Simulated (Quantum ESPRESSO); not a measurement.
A run of Quantum ESPRESSO 7.5:

pw.in

```
&CONTROL
  calculation = 'scf'
  prefix = 'pwscf'
  outdir = './tmp'
  pseudo_dir = './pseudo'
  tprnfor = .true.
  tstress = .true.
  disk_io = 'low'
/
&SYSTEM
  ibrav = 0
  nat = 4
  ntyp = 2
  ecutwfc = 84
  nbnd = 24
  occupations = 'smearing'
  smearing = 'fd'
  degauss = 0.00367493
/
&ELECTRONS
  conv_thr = 8d-10
  electron_maxstep = 120
  mixing_beta = 0.5
/
ATOMIC_SPECIES
Sc    44.9559 Sc.upf
F     18.9984 F.upf
CELL_PARAMETERS angstrom
   4.0124500000    0.0000000000    0.0000000000
   0.0000000000    4.0124500000    0.0000000000
   0.0000000000    0.0000000000    4.0124500000
ATOMIC_POSITIONS angstrom
Sc     0.0000000000    0.0000000000    0.0000000000
F      0.0000000000    0.0000000000    2.0062250000
F      0.0000000000    2.0062250000    0.0000000000
F      2.0062250000    0.0000000000    0.0000000000
K_POINTS automatic
7 7 7 0 0 0
```

bands.in

```
&CONTROL
  calculation = 'bands'
  prefix = 'pwscf'
  outdir = './tmp'
  pseudo_dir = './pseudo'
  disk_io = 'low'
  verbosity = 'high'
/
&SYSTEM
  ibrav = 0
  nat = 4
  ntyp = 2
  ecutwfc = 84
  nbnd = 24
  occupations = 'smearing'
  smearing = 'fd'
  degauss = 0.00367493
/
&ELECTRONS
  conv_thr = 1d-08
  electron_maxstep = 120
  mixing_beta = 0.5
  diago_full_acc = .true.
  startingwfc = 'random'
/
ATOMIC_SPECIES
Sc    44.9559 Sc.upf
F     18.9984 F.upf
CELL_PARAMETERS angstrom
   4.0124500000    0.0000000000    0.0000000000
   0.0000000000    4.0124500000    0.0000000000
   0.0000000000    0.0000000000    4.0124500000
ATOMIC_POSITIONS angstrom
Sc     0.0000000000    0.0000000000    0.0000000000
F      0.0000000000    0.0000000000    2.0062250000
F      0.0000000000    2.0062250000    0.0000000000
F      2.0062250000    0.0000000000    0.0000000000
K_POINTS crystal
60
 0.0000000000  0.0000000000  0.0000000000 1
 0.0000000000  0.0714285714  0.0000000000 1
 0.0000000000  0.1428571429  0.0000000000 1
 0.0000000000  0.2142857143  0.0000000000 1
 0.0000000000  0.2857142857  0.0000000000 1
 0.0000000000  0.3571428571  0.0000000000 1
 0.0000000000  0.4285714286  0.0000000000 1
 0.0000000000  0.5000000000  0.0000000000 1
 0.0714285714  0.5000000000  0.0000000000 1
 0.1428571429  0.5000000000  0.0000000000 1
 0.2142857143  0.5000000000  0.0000000000 1
 0.2857142857  0.5000000000  0.0000000000 1
 0.3571428571  0.5000000000  0.0000000000 1
 0.4285714286  0.5000000000  0.0000000000 1
 0.5000000000  0.5000000000  0.0000000000 1
 0.4545454545  0.4545454545  0.0000000000 1
 0.4090909091  0.4090909091  0.0000000000 1
 0.3636363636  0.3636363636  0.0000000000 1
 0.3181818182  0.3181818182  0.0000000000 1
 0.2727272727  0.2727272727  0.0000000000 1
 0.2272727273  0.2272727273  0.0000000000 1
 0.1818181818  0.1818181818  0.0000000000 1
 0.1363636364  0.1363636364  0.0000000000 1
 0.0909090909  0.0909090909  0.0000000000 1
 0.0454545455  0.0454545455  0.0000000000 1
 0.0000000000  0.0000000000  0.0000000000 1
 0.0357142857  0.0357142857  0.0357142857 1
 0.0714285714  0.0714285714  0.0714285714 1
 0.1071428571  0.1071428571  0.1071428571 1
 0.1428571429  0.1428571429  0.1428571429 1
 0.1785714286  0.1785714286  0.1785714286 1
 0.2142857143  0.2142857143  0.2142857143 1
 0.2500000000  0.2500000000  0.2500000000 1
 0.2857142857  0.2857142857  0.2857142857 1
 0.3214285714  0.3214285714  0.3214285714 1
 0.3571428571  0.3571428571  0.3571428571 1
 0.3928571429  0.3928571429  0.3928571429 1
 0.4285714286  0.4285714286  0.4285714286 1
 0.4642857143  0.4642857143  0.4642857143 1
 0.5000000000  0.5000000000  0.5000000000 1
 0.4545454545  0.5000000000  0.4545454545 1
 0.4090909091  0.5000000000  0.4090909091 1
 0.3636363636  0.5000000000  0.3636363636 1
 0.3181818182  0.5000000000  0.3181818182 1
 0.2727272727  0.5000000000  0.2727272727 1
 0.2272727273  0.5000000000  0.2272727273 1
 0.1818181818  0.5000000000  0.1818181818 1
 0.1363636364  0.5000000000  0.1363636364 1
 0.0909090909  0.5000000000  0.0909090909 1
 0.0454545455  0.5000000000  0.0454545455 1
 0.0000000000  0.5000000000  0.0000000000 1
 0.5000000000  0.5000000000  0.0000000000 1
 0.5000000000  0.5000000000  0.0625000000 1
 0.5000000000  0.5000000000  0.1250000000 1
 0.5000000000  0.5000000000  0.1875000000 1
 0.5000000000  0.5000000000  0.2500000000 1
 0.5000000000  0.5000000000  0.3125000000 1
 0.5000000000  0.5000000000  0.3750000000 1
 0.5000000000  0.5000000000  0.4375000000 1
 0.5000000000  0.5000000000  0.5000000000 1
```

Potentials or basis: PseudoDojo 0.4.1 SR LDA stringent.

Run with:

```sh
$ OMP_NUM_THREADS=1 pw.x -in pw.in > pw.out
$ OMP_NUM_THREADS=1 pw.x -in bands.in > bands.out
```

Hardware: 1 thread of Arm Neoverse V1 (shared host).

How long does it take, and how much memory?

It took 2.5 min on 1 thread of Arm Neoverse V1, with other jobs on the host, peak memory 0.17 GiB. Counts: scf iterations 10, k pools 1, bands 24, k points 20, g dense 45385.
